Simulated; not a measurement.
# Pb: the effect of functional

The system is Pb.

```
CELL_PARAMETERS angstrom
3.48000 0.00000 0.00000
-1.74000 3.01377 0.00000
0.00000 0.00000 5.59000
ATOMIC_POSITIONS crystal
Pb 0.66667 0.33333 0.75000
Pb 0.33333 0.66667 0.25000
```

This isn't the form of Pb at room conditions, which is fcc.

Alike in all runs:

| Item | Value |
| --- | --- |
| Program | unnamed code |
| Task | band structure |
| Potentials or basis | all-electron LAPW, scalar-relativistic |
| Cutoff | 161 eV (chosen from the basis error) |
| Basis error allowed | 0.001 eV/atom |
| k mesh | 9 × 9 × 5 |
| Occupations | fermi-dirac, width 0.05 eV |
| Spin | no spin polarisation |

```csv
functional,pressure (GPa)
PBEsol,?
LDA,-0.6
r2SCAN,2.9
```

Question: What does the run with functional PBEsol give?

Answer: Pressure 1.1 GPa.

Time and hardware: 3 timed runs behind this (inputs of 2 atoms) took 17 to 21 s of wall time each, on one thread of Arm Neoverse V1. The hosts were shared, and the program was a development build.
